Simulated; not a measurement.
# LaSi3Rh: the effect of target pressure

Crystal: LaSi3Rh.

```
CELL_PARAMETERS angstrom
-2.13487 2.13487 4.93463
2.13487 -2.13487 4.93463
2.13487 2.13487 -4.93463
ATOMIC_POSITIONS crystal
La 0.99950 0.99950 0.00000
Rh 0.65453 0.65453 0.00000
Si 0.76202 0.26202 0.50000
Si 0.26202 0.76202 0.50000
Si 0.41193 0.41193 0.00000
```

The cell is a database's computed one.

Alike in all runs:

* Program: an electronic-structure code
* Task: relaxation of cell and atoms
* Functional: PBEsol
* Potentials or basis: built-in PAW
* Cutoff: 420 eV (not typed: the program's choice for these potentials)
* k mesh: 9 × 9 × 9
* Occupations: fermi-dirac, width 0.05 eV
* Spin: no spin polarisation

Each run relaxes the cell or the atoms first.

One run gave: relaxed volume 14.91 Å³/atom. Which target pressure did it use?
A. 2 GPa
B. 30 GPa
C. 20 GPa
D. 10 GPa
E. 0 GPa

B.

| target pressure | relaxed volume (Å³/atom) |
| --- | --- |
| 0 GPa | 17.61 |
| 2 GPa | 17.33 |
| 5 GPa | 16.97 |
| 10 GPa | 16.44 |
| 20 GPa | 15.59 |
| 30 GPa | 14.91 |

Caveats: the plane-wave basis is chosen anew once the cell has moved, so the energies of steps on either side of that aren't comparable; the PAW data sets come from PBE, with cores solved anew for the run's functional, which leaves a small shift of forces and pressure; the volume moved by over 15 % (some runs).

Timing: 6 timed runs behind this (PBEsol cell relaxation; inputs of 5 atoms) took 59 s to 2 min of wall time each (median 1.8 min), on one thread of Intel Xeon at 2.3 GHz. Launch command: `dft run input.yaml --threads 1 --pin off --max-ram 3584MiB --backend cpu --events-out ev --progress --plain --runs-dir out`. The hosts were shared, and the program was a development build.
